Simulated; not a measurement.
The system is RbAu.

```
Au Rb
1.0
     4.09800    0.00000    0.00000
     0.00000    4.09800    0.00000
     0.00000    0.00000    4.09800
Au Rb
1 1
Direct
  0.00000 0.00000 0.00000
  0.50000 0.50000 0.50000
```

Base run:

* Program: an electronic-structure code
* Functional: PBEsol
* Potentials or basis: all-electron LAPW, scalar-relativistic
* Cutoff: 131 eV (chosen from the basis error)
* Basis error allowed: 0.001 eV/atom
* k mesh: 7 × 7 × 7
* Occupations: gaussian, width 0.05 eV
* Spin: no spin polarisation

Its results: band gap on the k mesh 1.05 eV, indirect (least direct gap 2.31 eV); pressure -0.8 GPa.

**Question.** The run is repeated on the same cell with these changes: functional from PBEsol to PBE. What comes out?

**Answer.** Band gap on the k mesh 1.10 eV, indirect (least direct gap 2.35 eV); pressure 1.0 GPa.

PBE binds less tightly than PBEsol, so the same cell stands under more pressure.

Caveats: spin-orbit coupling is left out, which moves the levels of the heavy elements; an odd mesh through Γ misses points on the zone boundary, where band edges often lie.

Cost: the PBEsol single point behind this (2 atoms in its input) took 7 s of wall time on one thread of Arm Neoverse V1, with a peak memory of 0.27 GiB. The host was shared, so the time is rough. The program was a development build.
